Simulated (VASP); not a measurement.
Runs of VASP 6.6.1 on KNbO3. The structure is cubic, space group Pm-3m (No. 221). The conventional cell has a = 4.029 Å, b = 4.029 Å, c = 4.029 Å, α = 90.00°, β = 90.00°, γ = 90.00°. Around Nb (site symmetry m-3m) lie 6 O at 2.01 Å. Around K (site symmetry m-3m) lie 12 O at 2.85 Å. Around O (site symmetry 4/mmm) lie 2 Nb at 2.01 Å. Measurements of this composition are mostly on another form, of space group No. 38.

```tsv
level	gap on the mesh (eV)	pressure (GPa)	relaxed volume (Å³/atom)
PBEsol	1.62	0.0	12.66
PW91	1.62	0.0	13.03
rev-vdW-DF2	1.65	0.0	12.84
PBE	1.62	0.0	13.04
revPBE	1.60	0.0	(c)
RPBE	1.60	0.0	(a)
vdW-DF-cx	1.65	0.0	12.74
optB88-vdW	(b)	0.0	12.92
```

Alike in all rows: task relaxation of cell and atoms; potentials or basis VASP PAW PBE potentials, release 64 (Nb_sv, K_sv, O); no spin polarisation; cell relaxed; k mesh 5 × 5 × 5; cutoff (eV) 600; smearing fermi-dirac 0.05 eV.

Q: Fill in the values left out.

A: (a) 13.35; (b) 1.66; (c) 13.26.

Caveats: an odd mesh through Γ misses points on the zone boundary, where band edges often lie; the PAW data sets were made with another functional, which shifts forces and pressure a little (some runs).

A k mesh can miss the band edges, and the runs leave out spin-orbit coupling on Nb.

Time and hardware: 8 timed runs behind this (inputs of 5 atoms) needed 34 s to 1.9 min of wall time each (median 44 s), on one MPI rank of Intel Xeon Platinum 8488C (Sapphire Rapids). Of these: PW91 cell relaxation, 34 s; revPBE cell relaxation, 38 s; optB88-vdW cell relaxation, 1.8 min; vdW-DF-cx cell relaxation, 1.9 min. This isn't a like-for-like benchmark. The hosts were shared, so the times are rough.
